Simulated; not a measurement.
**HgS under changes of volume**

One of the cells (21.736 Å³/atom); the others are scaled copies at fixed shape and fractional positions:

```
CELL_PARAMETERS angstrom
0.00000 2.79076 2.79076
2.79076 0.00000 2.79076
2.79076 2.79076 0.00000
ATOMIC_POSITIONS crystal
Hg 0.00000 0.00000 0.00000
S 0.50000 0.50000 0.50000
```

Measurements of this composition are mostly on another form, of space group No. 152.

| Property | Result |
| --- | --- |
| Program | unnamed code |
| Functional | rPW86-PBE |
| Dispersion | rVV10 |
| Potentials or basis | built-in PAW |
| Cutoff | 420 eV (not typed: the program's choice for these potentials) |
| k mesh | 8 × 8 × 8 |
| Occupations | fermi-dirac, width 0.05 eV |
| Spin | no spin polarisation |

| volume (Å³/atom) | energy over the lowest point (meV/atom) | pressure (GPa) |
| --- | --- | --- |
| 20.431 | 29.89 | 6.3 |
| 20.866 | 15.45 | 4.4 |
| 21.301 | 6.00 | 2.6 |
| 21.736 | 1.02 | 1.1 |
| 22.170 | 0.00 | -0.3 |
| 22.605 | ? | ? |
| 23.040 | 8.12 | -2.6 |

**Question.** What does the run at 22.605 Å³/atom give?

**Answer.** Energy over the lowest point 2.50 meV/atom; pressure -1.5 GPa.

Worked out: A Birch-Murnaghan fit of order 3 (a polynomial in V^(-2/3)) to the other rows has its minimum at 22.07 Å³/atom with B0 = V·E''(V) = 68 GPa and B' = 4.9. It gives 2.49 meV/atom at 22.605 Å³/atom, against the run's 2.50, and -dE/dV = -1.5 GPa, against -1.5.

Energies are extrapolated to zero smearing.

Caveats: pairwise dispersion overbinds metals, which lowers pressure and volume; the PAW data sets come from PBE, with cores solved anew for the run's functional, which leaves a small shift of forces and pressure.

Time and hardware: 7 timed runs behind this (inputs of 2 atoms) took 0.77 to 0.95 s of wall time each (median 0.85 s), on 2 threads of Intel Xeon Platinum 8581C (Emerald Rapids). Launch command: `dft run input.yaml --threads 2 --pin off --max-ram 5120MiB --backend cpu --events-out ev --progress --plain --runs-dir out`. The hosts were shared, so the times are rough. The program was a development build.
